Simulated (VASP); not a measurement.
# From an unnamed-code input to VASP: P2Ru (database structure)

Unnamed-code input

```yaml
crystal:
  lattice:
    - [5.116746877, 0.0, 0.0]
    - [0.0, 5.9023412455, 0.0]
    - [0.0, 0.0, 2.8960807305]
  atoms:
    - { symbol: P, position: [0.3371596688, 0.8735372603, 0.5] }
    - { symbol: P, position: [0.6628403312, 0.1264627397, 0.5] }
    - { symbol: P, position: [0.1628403312, 0.3735372603, 0.0] }
    - { symbol: P, position: [0.8371596688, 0.6264627397, 0.0] }
    - { symbol: Ru, position: [0.5, 0.5, 0.5] }
    - { symbol: Ru, position: [0.0, 0.0, 0.0] }
kpoints:
  mp_grid: { grid: [6, 4, 8] }
  band_path:
    path:
      - [0.0, 0.0, 0.0]
      - [0.5, 0.0, 0.0]
      - [0.5, 0.5, 0.0]
      - [0.0, 0.5, 0.0]
      - [0.0, 0.0, 0.5]
      - [0.5, 0.0, 0.5]
      - [0.5, 0.5, 0.5]
      - [0.0, 0.5, 0.5]
      - [0.0, 0.25, 0.25]
      - [-0.5, -0.5, 0.140625]
      - [0.0, 0.0, 0.221354]
    npoints: 1
hamiltonian:
  xc: pbe
scf:
  occupations: { method: fermi_dirac, width: 0.02 }
  n_extra_bands: 5
output:
  forces: true
  stress: true
  eigenvalues: true
```

**Question.** Translate this input to VASP.

**Answer.** 

INCAR

```
ISMEAR = -1
LCHARG = .FALSE.
LASPH = .TRUE.
LREAL = .FALSE.
EDIFF = 1E-7
NBANDS = 33
ISIF = 2
SIGMA = 0.02
IBRION = -1
NSW = 0
NELM = 120
LWAVE = .FALSE.
PREC = Accurate
GGA = PE
ENCUT = 520
```

KPOINTS

```
KPOINTS created by Atomic Simulation Environment
0
Gamma
6 4 8
0 0 0
```

KPOINTS_OPT

```
special points
11
Reciprocal
0.0000000000 0.0000000000 0.0000000000 1
0.5000000000 0.0000000000 0.0000000000 1
0.5000000000 0.5000000000 0.0000000000 1
0.0000000000 0.5000000000 0.0000000000 1
0.0000000000 0.0000000000 0.5000000000 1
0.5000000000 0.0000000000 0.5000000000 1
0.5000000000 0.5000000000 0.5000000000 1
0.0000000000 0.5000000000 0.5000000000 1
0.0000000000 0.2500000000 0.2500000000 1
-0.5000000000 -0.5000000000 0.1406250000 1
0.0000000000 0.0000000000 0.2213540000 1
```

POSCAR

```
P  Ru
 1.0000000000000000
     5.1167468769579942    0.0000000000000000    0.0000000000000000
     0.0000000000000000    5.9023412454553110    0.0000000000000000
     0.0000000000000000    0.0000000000000000    2.8960807305197660
 P   Ru
   4   2
Cartesian
  1.7251606823934627  5.1559150011077763  1.4480403652598830
  3.3915861945645305  0.7464262443475339  1.4480403652598830
  0.8332127560855340  2.2047443783801217  0.0000000000000000
  4.2835341208724582  3.6975968670751889  0.0000000000000000
  2.5583734384789967  2.9511706227276555  1.4480403652598830
  0.0000000000000000  0.0000000000000000  0.0000000000000000
```

VASP ran with the recommended PBE PAW datasets (48 valence electrons in the cell). Other inputs would serve too.

```tsv
	unnamed code	VASP
gap between bands v and c	0.48 eV	0.48 eV
least direct gap	0.96 eV	0.95 eV
pressure	2.0 GPa	1.7 GPa
largest force	0.14 eV/Å	0.14 eV/Å
```

Each program uses its own PAW datasets. VASP's cell holds 48 valence electrons and the unnamed code's 52. The unnamed code's stress includes a Pulay correction; VASP's doesn't.

Run time: the PBE single point behind this (6 atoms in its input) needed 2.7 min of wall time on one MPI rank of Intel Xeon Platinum 8488C. Launch command: `mpirun -np 1 vasp_std`. The host was shared with other jobs, which can slow a run.
